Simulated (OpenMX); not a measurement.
## TlCl: equation of state with LDA

The system is TlCl.

```
Tl Cl
1.0
     3.83400    0.00000    0.00000
     0.00000    3.83400    0.00000
     0.00000    0.00000    3.83400
Tl Cl
1 1
Direct
  0.00000 0.00000 0.00000
  0.50000 0.50000 0.50000
```

* Program: OpenMX 3.8.5
* Task: equation of state
* Functional: LDA
* Potentials or basis: OpenMX 2013 LDA set, Tl8.0-s3p2d2f1, Cl7.0-s2p2d1f1, fixed grid of 50 × 50 × 50 points
* k mesh: 7 × 7 × 7
* Occupations: fermi-dirac, width 0.05 eV
* Spin: no spin polarisation

```
Equilibrium volume : 25.50 Å³/atom (rough: see the caveat)
Bulk modulus       : 37 GPa (rough)
```

Energy against volume, from the lowest point:
```csv
volume (Å³/atom),energy (meV/atom)
26.488,0.00
27.052,5.54
27.615,12.95
28.179,22.12
28.743,32.74
29.306,44.61
29.870,57.60
```

Caveat: the basis has few d functions beyond the semicore shells, which can make volumes several per cent too large; the minimum lies near or beyond the end of the volumes run; volumes in these bases differ from converged ones by about 1 %, for some elements by several; the basis of atomic orbitals isn't converged, which shifts pressures, moduli and gaps. The run has no spin-orbit coupling, so splittings on Tl are missing.
